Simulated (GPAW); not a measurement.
# PbSe (Clausthalite) (Fm-3m) in GPAW: a series of runs

One crystal, PbSe (Clausthalite), is run at these levels: PBEsol; tasks: relaxation of cell and atoms.

Everything below comes from runs of GPAW 26.7.0. Logs are shortened: lines on timing, memory, paths and dates and some standing lists are left out, and cuts for length are marked. The log counts tension as positive stress, the text compression.

**1. Starting point**

The structure is cubic, space group Fm-3m (No. 225). The conventional cell has a = 6.121 Å, b = 6.121 Å, c = 6.121 Å, α = 90.00°, β = 90.00°, γ = 90.00°. Pb (site symmetry m-3m) has 6 Se at 3.06 Å as nearest neighbours. Se (site symmetry m-3m) has 6 Pb at 3.06 Å as nearest neighbours.

**2. Relaxation of cell and atoms, PBEsol, target pressure 5 GPa, at which the enthalpy is minimised**

Contents of run.py:

```python
from ase import Atoms
from ase.filters import FrechetCellFilter
from ase.io import write
from ase.optimize import BFGS
from ase.units import GPa
from gpaw import GPAW, PW, setup_paths

setup_paths.insert(0, '.')

atoms = Atoms(['Pb', 'Se'],
              cell=[[0.0, 3.06065, 3.06065],
                    [3.06065, 0.0, 3.06065],
                    [3.06065, 3.06065, 0.0]],
              scaled_positions=[[0.0, 0.0, 0.0],
                                [0.5, 0.5, 0.5]],
              pbc=True)

calc = GPAW(mode=PW(600),
            xc='PBEsol',
            kpts={'size': (8, 8, 8), 'gamma': True},
            occupations={'name': 'fermi-dirac', 'width': 0.05},
            nbands=19,
            convergence={'density': 1e-05, 'forces': 0.0001},
            maxiter=150,
            txt='gpaw.txt')
atoms.calc = calc
opt = BFGS(FrechetCellFilter(atoms, scalar_pressure=5 * GPa), trajectory='relax.traj', logfile='-')
done = opt.run(fmax=0.02, steps=60)
calc.write('gs.gpw')
write('result.traj', atoms)
print('Converged:', done)
print('Cell:', atoms.cell.cellpar().round(4))
print('Volume:', round(atoms.get_volume(), 4))
print(atoms.get_scaled_positions().round(5))
```

Potentials or basis: PAW data sets generated in the run's folder for this functional, pw.

On the command line:

```sh
$ gpaw-setup -f PBEsol Pb Se
$ OMP_NUM_THREADS=1 python run.py
```

gpaw.txt:

```text
__  _  _
 | _ |_)|_||  |
 |__||  | ||/\| - 26.7.0

Input parameters:
  mode=PW(ecut=600.0),
  convergence={'density': 1e-05, 'forces': 0.0001},
  kpts=MonkhorstPack(size=(8, 8, 8), gamma=True),
  maxiter=150,
  nbands=19,
  occupations=Occupations(name='fermi-dirac', width=0.05),
  xc=XC(name='PBEsol')

Diagonalizing LCAO Hamiltonian
Converting LCAO to pw mode

                Se

       Pb

Atoms  # Å, Bohr magnetons
|   | symbol |        x |        y |        z |    initial magnetic moments |
|---|--------|----------|----------|----------|-----------------------------|
| 0 |     Pb | 0.000000 | 0.000000 | 0.000000 | ( 0.0000,  0.0000,  0.0000) |
| 1 |     Se | 3.060650 | 3.060650 | 3.060650 | ( 0.0000,  0.0000,  0.0000) |

Unit cell  # Å
| periodic |        x |        y |        z |  lengths |    angles |
|----------|----------|----------|----------|----------|-----------|
|      yes | 0.000000 | 3.060650 | 3.060650 | 4.328413 | 60.000000 |
|      yes | 3.060650 | 0.000000 | 3.060650 | 4.328413 | 60.000000 |
|      yes | 3.060650 | 3.060650 | 0.000000 | 4.328413 | 60.000000 |

Number of symmetries: 48
Symmetry operations  # r_c * U_cc + t_c -> r_c
|    | kind |            matrix            |
|----|------|------------------------------|
|  0 |  σ   |  1, 0, 0,  1, 0,-1,  1,-1, 0 |
|  1 |  C2  |  1, 0, 0,  1,-1, 0,  1, 0,-1 |
|  2 |  E   |  1, 0, 0,  0, 1, 0,  0, 0, 1 |
|  3 |  σ   |  1, 0, 0,  0, 0, 1,  0, 1, 0 |
|  4 |  C4  |  1, 0,-1,  1, 0, 0,  1,-1, 0 |
|  5 |  S6  |  1, 0,-1,  1,-1, 0,  1, 0, 0 |
|  6 |  σ   |  1, 0,-1,  0, 1,-1,  0, 0,-1 |
|  7 |  C3  |  1, 0,-1,  0, 0,-1,  0, 1,-1 |
|  8 |  S6  |  1,-1, 0,  1, 0, 0,  1, 0,-1 |
|  9 |  C4  |  1,-1, 0,  1, 0,-1,  1, 0, 0 |
| 10 |  C3  |  1,-1, 0,  0,-1, 1,  0,-1, 0 |
| 11 |  σ   |  1,-1, 0,  0,-1, 0,  0,-1, 1 |
| 12 |  σ   |  0, 1, 0,  1, 0, 0,  0, 0, 1 |
| 13 |  C4  |  0, 1, 0,  0, 1,-1, -1, 1, 0 |
| 14 |  C3  |  0, 1, 0,  0, 0, 1,  1, 0, 0 |
| 15 |  S6  |  0, 1, 0, -1, 1, 0,  0, 1,-1 |
| 16 |  C2  |  0, 1,-1,  1, 0,-1,  0, 0,-1 |
| 17 |  σ   |  0, 1,-1,  0, 1, 0, -1, 1, 0 |
| 18 |  S4  |  0, 1,-1,  0, 0,-1,  1, 0,-1 |
| 19 |  C4  |  0, 1,-1, -1, 1, 0,  0, 1, 0 |
| 20 |  C3  |  0, 0, 1,  1, 0, 0,  0, 1, 0 |
| 21 |  σ   |  0, 0, 1,  0, 1, 0,  1, 0, 0 |
[... 198 lines left out ...]
|          3 |       -10.802 |     2.000 |
|          4 |       -10.802 |     2.000 |
|          5 |        -7.649 |     2.000 |
|          6 |        -0.316 |     2.000 |
|          7 |         4.065 |     2.000 |
[... 9 lines left out ...]
|         17 |        14.222 |     0.000 |
|         18 |        14.921 |     0.000 |

Gap: 0.155 eV
Transition (v -> c):
  (s=0, k=28, n=9, [0.50, 0.50, 0.50]) -> (s=0, k=28, n=10, [0.50, 0.50, 0.50])
No difference between direct/indirect transitions

Stress tensor  # eV/Ang^3
|        x |         y |         z |
|----------|-----------|-----------|
| 0.004466 |  0.000000 |  0.000000 |
| 0.000000 |  0.004466 | -0.000000 |
| 0.000000 | -0.000000 |  0.004466 |

Forces  # eV/Ang
|       x |        y |        z |
|---------|----------|----------|
| 0.00000 | -0.00000 | -0.00000 |  # Pb   0
| 0.00000 | -0.00000 | -0.00000 |  # Se   1

Interpolating wave functions to new cell

                Se

       Pb

Atoms  # Å, Bohr magnetons
|   | symbol |        x |         y |         z |    initial magnetic moments |
|---|--------|----------|-----------|-----------|-----------------------------|
| 0 |     Pb | 0.000000 | -0.000000 | -0.000000 | ( 0.0000,  0.0000,  0.0000) |
| 1 |     Se | 3.038371 |  3.038371 |  3.038371 | ( 0.0000,  0.0000,  0.0000) |

Unit cell  # Å
| periodic |        x |        y |        z |  lengths |    angles |
|----------|----------|----------|----------|----------|-----------|
|      yes | 0.000000 | 3.038371 | 3.038371 | 4.296906 | 60.000000 |
|      yes | 3.038371 | 0.000000 | 3.038371 | 4.296906 | 60.000000 |
|      yes | 3.038371 | 3.038371 | 0.000000 | 4.296906 | 60.000000 |

Number of symmetries: 48
Symmetry operations  # r_c * U_cc + t_c -> r_c
[... 51 lines left out ...]
|---|--------|----------|----------|-----------|-----------------------------|
| 0 |     Pb | 0.000000 | 0.000000 | -0.000000 | ( 0.0000,  0.0000,  0.0000) |
| 1 |     Se | 2.959791 | 2.959791 |  2.959791 | ( 0.0000,  0.0000,  0.0000) |

Unit cell  # Å
| periodic |         x |         y |         z |  lengths |    angles |
|----------|-----------|-----------|-----------|----------|-----------|
|      yes | -0.000000 |  2.959791 |  2.959791 | 4.185777 | 60.000000 |
|      yes |  2.959791 | -0.000000 |  2.959791 | 4.185777 | 60.000000 |
|      yes |  2.959791 |  2.959791 | -0.000000 | 4.185777 | 60.000000 |

Number of symmetries: 48
Symmetry operations  # r_c * U_cc + t_c -> r_c
|    | kind |            matrix            |
|----|------|------------------------------|
|  0 |  σ   |  1, 0, 0,  1, 0,-1,  1,-1, 0 |
|  1 |  C2  |  1, 0, 0,  1,-1, 0,  1, 0,-1 |
|  2 |  E   |  1, 0, 0,  0, 1, 0,  0, 0, 1 |
|  3 |  σ   |  1, 0, 0,  0, 0, 1,  0, 1, 0 |
|  4 |  C4  |  1, 0,-1,  1, 0, 0,  1,-1, 0 |
|  5 |  S6  |  1, 0,-1,  1,-1, 0,  1, 0, 0 |
|  6 |  σ   |  1, 0,-1,  0, 1,-1,  0, 0,-1 |
|  7 |  C3  |  1, 0,-1,  0, 0,-1,  0, 1,-1 |
|  8 |  S6  |  1,-1, 0,  1, 0, 0,  1, 0,-1 |
|  9 |  C4  |  1,-1, 0,  1, 0,-1,  1, 0, 0 |
| 10 |  C3  |  1,-1, 0,  0,-1, 1,  0,-1, 0 |
| 11 |  σ   |  1,-1, 0,  0,-1, 0,  0,-1, 1 |
| 12 |  σ   |  0, 1, 0,  1, 0, 0,  0, 0, 1 |
| 13 |  C4  |  0, 1, 0,  0, 1,-1, -1, 1, 0 |
| 14 |  C3  |  0, 1, 0,  0, 0, 1,  1, 0, 0 |
| 15 |  S6  |  0, 1, 0, -1, 1, 0,  0, 1,-1 |
| 16 |  C2  |  0, 1,-1,  1, 0,-1,  0, 0,-1 |
| 17 |  σ   |  0, 1,-1,  0, 1, 0, -1, 1, 0 |
| 18 |  S4  |  0, 1,-1,  0, 0,-1,  1, 0,-1 |
| 19 |  C4  |  0, 1,-1, -1, 1, 0,  0, 1, 0 |
| 20 |  C3  |  0, 0, 1,  1, 0, 0,  0, 1, 0 |
| 21 |  σ   |  0, 0, 1,  0, 1, 0,  1, 0, 0 |
[... 215 lines left out ...]
Gap: 0.235 eV
Transition (v -> c):
  (s=0, k=28, n=9, [0.50, 0.50, 0.50]) -> (s=0, k=28, n=10, [0.50, 0.50, 0.50])
No difference between direct/indirect transitions

Stress tensor  # eV/Ang^3
|         x |         y |         z |
|-----------|-----------|-----------|
| -0.034493 |  0.000000 | -0.000000 |
|  0.000000 | -0.034493 | -0.000000 |
| -0.000000 | -0.000000 | -0.034493 |

Forces  # eV/Ang
|        x |        y |        z |
|----------|----------|----------|
| -0.00000 |  0.00000 | -0.00000 |  # Pb   0
|  0.00000 | -0.00000 | -0.00000 |  # Se   1

Interpolating wave functions to new cell

                Se

       Pb

Atoms  # Å, Bohr magnetons
|   | symbol |        x |        y |         z |    initial magnetic moments |
|---|--------|----------|----------|-----------|-----------------------------|
| 0 |     Pb | 0.000000 | 0.000000 | -0.000000 | ( 0.0000,  0.0000,  0.0000) |
| 1 |     Se | 2.967266 | 2.967266 |  2.967266 | ( 0.0000,  0.0000,  0.0000) |

Unit cell  # Å
| periodic |         x |         y |        z |  lengths |    angles |
|----------|-----------|-----------|----------|----------|-----------|
|      yes | -0.000000 |  2.967266 | 2.967266 | 4.196348 | 60.000000 |
|      yes |  2.967266 | -0.000000 | 2.967266 | 4.196348 | 60.000000 |
|      yes |  2.967266 |  2.967266 | 0.000000 | 4.196348 | 60.000000 |

Number of symmetries: 48
Symmetry operations  # r_c * U_cc + t_c -> r_c
|    | kind |            matrix            |
|----|------|------------------------------|
|  0 |  σ   |  1, 0, 0,  1, 0,-1,  1,-1, 0 |
|  1 |  C2  |  1, 0, 0,  1,-1, 0,  1, 0,-1 |
|  2 |  E   |  1, 0, 0,  0, 1, 0,  0, 0, 1 |
|  3 |  σ   |  1, 0, 0,  0, 0, 1,  0, 1, 0 |
|  4 |  C4  |  1, 0,-1,  1, 0, 0,  1,-1, 0 |
|  5 |  S6  |  1, 0,-1,  1,-1, 0,  1, 0, 0 |
|  6 |  σ   |  1, 0,-1,  0, 1,-1,  0, 0,-1 |
|  7 |  C3  |  1, 0,-1,  0, 0,-1,  0, 1,-1 |
|  8 |  S6  |  1,-1, 0,  1, 0, 0,  1, 0,-1 |
|  9 |  C4  |  1,-1, 0,  1, 0,-1,  1, 0, 0 |
| 10 |  C3  |  1,-1, 0,  0,-1, 1,  0,-1, 0 |
| 11 |  σ   |  1,-1, 0,  0,-1, 0,  0,-1, 1 |
| 12 |  σ   |  0, 1, 0,  1, 0, 0,  0, 0, 1 |
| 13 |  C4  |  0, 1, 0,  0, 1,-1, -1, 1, 0 |
| 14 |  C3  |  0, 1, 0,  0, 0, 1,  1, 0, 0 |
| 15 |  S6  |  0, 1, 0, -1, 1, 0,  0, 1,-1 |
| 16 |  C2  |  0, 1,-1,  1, 0,-1,  0, 0,-1 |
| 17 |  σ   |  0, 1,-1,  0, 1, 0, -1, 1, 0 |
| 18 |  S4  |  0, 1,-1,  0, 0,-1,  1, 0,-1 |
| 19 |  C4  |  0, 1,-1, -1, 1, 0,  0, 1, 0 |
| 20 |  C3  |  0, 0, 1,  1, 0, 0,  0, 1, 0 |
| 21 |  σ   |  0, 0, 1,  0, 1, 0,  1, 0, 0 |
[... 214 lines left out ...]
Gap: 0.202 eV
Transition (v -> c):
  (s=0, k=28, n=9, [0.50, 0.50, 0.50]) -> (s=0, k=28, n=10, [0.50, 0.50, 0.50])
No difference between direct/indirect transitions

Stress tensor  # eV/Ang^3
|         x |         y |         z |
|-----------|-----------|-----------|
| -0.030930 | -0.000000 |  0.000000 |
| -0.000000 | -0.030930 |  0.000000 |
|  0.000000 |  0.000000 | -0.030930 |

Forces  # eV/Ang
|       x |       y |        z |
|---------|---------|----------|
| 0.00000 | 0.00000 | -0.00000 |  # Pb   0
| 0.00000 | 0.00000 |  0.00000 |  # Se   1

# Writing to gs.gpw (mode='')
```

Wall time 81 s (1 thread of Arm Neoverse V1, shared host); peak memory 0.22 GiB.

Results:

```yaml
Free_energy: -9.0753 eV
Relaxed_volume: 26.13 Å³/atom
Relaxed_cell: a = 4.196 Å, b = 4.196 Å, c = 4.196 Å, α = 60.00°, β = 60.00°, γ = 60.00°
Space_group_after_relaxing_to_0.05_Å: Fm-3m (No. 225)
Energy_change_on_relaxing_the_enthalpy_is_what_falls: +30.1 meV/atom
Ionic_steps: 4
Pressure_after_relaxing: 5.0 GPa
Band_gap_on_the_k_mesh: 0.20 eV, direct
```

Step by step:
| step | energy change (eV) | largest force (eV/Å) | pressure (GPa) | volume (Å³) |
| --- | --- | --- | --- | --- |
| 1 | 0.0000 | 0.0000 | -0.72 | 57.34 |
| 2 | -0.0010 | 0.0000 | 0.43 | 56.10 |
| 3 | 0.0730 | 0.0000 | 5.53 | 51.86 |
| 4 | 0.0602 | 0.0000 | 4.96 | 52.25 |

Final structure:
```
CELL_PARAMETERS angstrom
0.00000 2.96727 2.96727
2.96727 0.00000 2.96727
2.96727 2.96727 0.00000
ATOMIC_POSITIONS crystal
Pb 0.00000 0.00000 0.00000
Se 0.50000 0.50000 0.50000
```

Caveat: the real-space grid changes only in steps as the cell moves; spin-orbit coupling is left out, which as a rule narrows the gap of such compounds by several tenths of an eV. A k mesh can miss the band edges.

**3. Relaxation of cell and atoms, PBEsol, target pressure 10 GPa, at which the enthalpy is minimised**

Changes to run.py since step 2:

```diff
@@ -26,3 +26,3 @@
 atoms.calc = calc
-opt = BFGS(FrechetCellFilter(atoms, scalar_pressure=5 * GPa), trajectory='relax.traj', logfile='-')
+opt = BFGS(FrechetCellFilter(atoms, scalar_pressure=10 * GPa), trajectory='relax.traj', logfile='-')
 done = opt.run(fmax=0.02, steps=60)
```

Potentials or basis: PAW data sets generated in the run's folder for this functional, pw.

On the command line:

```sh
$ gpaw-setup -f PBEsol Pb Se
$ OMP_NUM_THREADS=1 python run.py
```

Run time: 96 s. Hardware: 1 thread of Arm Neoverse V1, shared host; peak memory 0.24 GiB.

The run converged. Its results:

| Quantity | Value |
| --- | --- |
| Free energy | -8.9363 eV |
| Relaxed volume | 24.61 Å³/atom |
| Relaxed cell | a = 4.114 Å, b = 4.114 Å, c = 4.114 Å, α = 60.00°, β = 60.00°, γ = 60.00° |
| Space group after relaxing (to 0.05 Å) | Fm-3m (No. 225) |
| Energy change on relaxing (the enthalpy is what falls) | +99.5 meV/atom |
| Ionic steps | 5 |
| Pressure after relaxing | 10.0 GPa |
| Band gap on the k mesh | 0.48 eV, direct |

The path:
```csv
step,energy change (eV),largest force (eV/Å),pressure (GPa),volume (Å³)
1,0.0000,0.0000,-0.72,57.34
2,0.0055,0.0000,1.52,55.03
3,0.2592,0.0000,11.79,48.34
4,0.1925,0.0000,9.80,49.33
5,0.1989,0.0000,10.00,49.22
```

Final structure:
```cif
data_structure
_symmetry_space_group_name_H-M 'P 1'
_symmetry_Int_Tables_number 1
_cell_length_a 4.1137
_cell_length_b 4.1137
_cell_length_c 4.1137
_cell_angle_alpha 60.000
_cell_angle_beta 60.000
_cell_angle_gamma 60.000
_cell_volume 49.22
loop_
_atom_site_label
_atom_site_type_symbol
_atom_site_fract_x
_atom_site_fract_y
_atom_site_fract_z
_atom_site_occupancy
Pb1 Pb 0.00000 0.00000 0.00000 1
Se1 Se 0.50000 0.50000 0.50000 1
```

Levels at points of the mesh, in eV from the valence-band top:
| k point | band 7 | band 8 | band 9 | band 10 | band 11 | band 12 | band 13 | band 14 |
| --- | --- | --- | --- | --- | --- | --- | --- | --- |
| (0.00, 0.00, 0.00) | -5.75 | -2.40 | -2.40 | -2.40 | 5.22 | 5.22 | 5.22 | 6.33 |
| (0.50, 0.50, 0.00) | -7.41 | -6.18 | -4.06 | -4.06 | 3.13 | 6.40 | 6.40 | 6.89 |
| (0.50, 0.50, 0.50) | -9.56 | -1.84 | -1.84 | 0.00 | 0.48 | 1.47 | 1.47 | 8.83 |

Caveat: the real-space grid changes only in steps as the cell moves; spin-orbit coupling is left out, which as a rule narrows the gap of such compounds by several tenths of an eV.

**4. Relaxation of cell and atoms, PBEsol, target pressure 20 GPa, at which the enthalpy is minimised**

Changes to run.py since step 3:

```diff
@@ -26,3 +26,3 @@
 atoms.calc = calc
-opt = BFGS(FrechetCellFilter(atoms, scalar_pressure=10 * GPa), trajectory='relax.traj', logfile='-')
+opt = BFGS(FrechetCellFilter(atoms, scalar_pressure=20 * GPa), trajectory='relax.traj', logfile='-')
 done = opt.run(fmax=0.02, steps=60)
```

On the command line:

```sh
$ gpaw-setup -f PBEsol Pb Se
$ OMP_NUM_THREADS=1 python run.py
```

Run time: 96 s. Hardware: 1 thread of Arm Neoverse V1, shared host; peak memory 0.24 GiB.

Results (log left out):

* Free energy: -8.5567 eV
* Relaxed volume: 22.54 Å³/atom
* Relaxed cell: a = 3.995 Å, b = 3.995 Å, c = 3.995 Å, α = 60.00°, β = 60.00°, γ = 60.00°
* Space group after relaxing (to 0.05 Å): Fm-3m (No. 225)
* Energy change on relaxing (the enthalpy is what falls): +289.3 meV/atom
* Ionic steps: 5
* Pressure after relaxing: 20.0 GPa
* Band gap on the k mesh: 0.83 eV, indirect (least direct gap 0.95 eV)

Step by step:
| step | energy change (eV) | largest force (eV/Å) | pressure (GPa) | volume (Å³) |
| --- | --- | --- | --- | --- |
| 1 | 0.0000 | 0.0000 | -0.72 | 57.34 |
| 2 | 0.0404 | 0.0000 | 3.98 | 52.96 |
| 3 | 0.8099 | 0.0000 | 25.28 | 43.43 |
| 4 | 0.5504 | 0.0000 | 19.31 | 45.30 |
| 5 | 0.5785 | 0.0000 | 19.98 | 45.07 |

Final structure:
```
Pb Se
1.0
     0.00000    2.82458    2.82458
     2.82458    0.00000    2.82458
     2.82458    2.82458    0.00000
Pb Se
1 1
Direct
  0.00000 0.00000 0.00000
  0.50000 0.50000 0.50000
```

Levels at points of the mesh, in eV from the valence-band top:
```tsv
k point	band 6	band 7	band 8	band 9	band 10	band 11	band 12	band 13	band 14	band 15
(0.00, 0.00, 0.00)	-15.60	-5.38	-2.71	-2.71	-2.71	5.57	5.57	5.57	6.26	6.26
(0.50, 0.50, 0.00)	-12.89	-7.47	-6.92	-4.57	-4.57	2.85	6.94	6.94	7.45	12.35
(0.50, 0.50, 0.50)	-13.86	-10.11	-2.03	-2.03	-0.12	0.83	1.35	1.35	9.10	10.33
```

Caveat: the real-space grid changes only in steps as the cell moves; the volume moved by over 15 % at a fixed basis, so the end points are rough; spin-orbit coupling is left out, which as a rule narrows the gap of such compounds by several tenths of an eV. A k mesh can miss the band edges.

**5. Relaxation of cell and atoms, PBEsol, target pressure 30 GPa, at which the enthalpy is minimised**

Changes to run.py since step 4:

```diff
@@ -26,3 +26,3 @@
 atoms.calc = calc
-opt = BFGS(FrechetCellFilter(atoms, scalar_pressure=20 * GPa), trajectory='relax.traj', logfile='-')
+opt = BFGS(FrechetCellFilter(atoms, scalar_pressure=30 * GPa), trajectory='relax.traj', logfile='-')
 done = opt.run(fmax=0.02, steps=60)
```

On the command line:

```sh
$ gpaw-setup -f PBEsol Pb Se
$ OMP_NUM_THREADS=1 python run.py
```

Run time: 96 s. Hardware: 1 thread of Arm Neoverse V1, shared host; peak memory 0.23 GiB.

The run converged. Its results:

| Item | Value |
| --- | --- |
| Free energy | -8.1113 eV |
| Relaxed volume | 21.09 Å³/atom |
| Relaxed cell | a = 3.907 Å, b = 3.907 Å, c = 3.907 Å, α = 60.00°, β = 60.00°, γ = 60.00° |
| Space group after relaxing (to 0.05 Å) | Fm-3m (No. 225) |
| Energy change on relaxing (the enthalpy is what falls) | +512.0 meV/atom |
| Ionic steps | 5 |
| Pressure after relaxing | 30.0 GPa |
| Band gap on the k mesh | 0.70 eV, indirect (least direct gap 0.77 eV) |

Step by step:
```
step  energy change (eV)  largest force (eV/Å)  pressure (GPa)  volume (Å³)
   1              0.0000                0.0000           -0.72        57.34
   2              0.1073                0.0000            6.90        50.97
   3              1.4495                0.0000           38.90        40.20
   4              0.9694                0.0000           28.78        42.48
   5              1.0239                0.0000           29.95        42.18
```

Final structure:
```xyz
2
Lattice="0.0000 2.7629 2.7629 2.7629 0.0000 2.7629 2.7629 2.7629 0.0000" Properties=species:S:1:pos:R:3 pbc="T T T"
Pb    0.0000    0.0000    0.0000
Se    2.7629    2.7629    2.7629
```

Levels at points of the mesh, in eV from the valence-band top:
| k point | band 7 | band 8 | band 9 | band 10 | band 11 | band 12 | band 13 | band 14 |
| --- | --- | --- | --- | --- | --- | --- | --- | --- |
| (0.00, 0.00, 0.00) | -5.27 | -3.17 | -3.17 | -3.17 | 5.63 | 5.63 | 5.63 | 6.00 |
| (0.50, 0.50, 0.00) | -7.74 | -7.71 | -5.18 | -5.18 | 2.42 | 7.15 | 7.15 | 7.67 |
| (0.50, 0.50, 0.50) | -10.78 | -2.38 | -2.38 | -0.43 | 0.93 | 1.04 | 1.04 | 9.11 |

Caveat: the real-space grid changes only in steps as the cell moves; the volume moved by over 15 % at a fixed basis, so the end points are rough; spin-orbit coupling is left out, which as a rule narrows the gap of such compounds by several tenths of an eV. A k mesh can miss the band edges.

**6. The runs side by side**

| cell | target pressure | gap on the mesh (eV) | pressure (GPa) |
| --- | --- | --- | --- |
| relaxed to 5 GPa | 5 GPa | 0.20 | 5.0 |
| relaxed to 10 GPa | 10 GPa | 0.48 | 10.0 |
| relaxed to 20 GPa | 20 GPa | 0.83 | 20.0 |
| relaxed to 30 GPa | 30 GPa | 0.70 | 30.0 |

Alike in all rows: task relaxation of cell and atoms; level PBEsol; potentials or basis PAW data sets generated in the run's folder for this functional, pw; no spin polarisation; k mesh 8 × 8 × 8; cutoff (eV) 600; smearing fermi-dirac 0.05 eV.

Caveats: the real-space grid changes only in steps as the cell moves; spin-orbit coupling is left out, which as a rule narrows the gap of such compounds by several tenths of an eV; the volume moved by over 15 % at a fixed basis, so the end points are rough (some runs).

Total energies depend on the potentials used, so only differences within one code and one set of settings carry meaning.
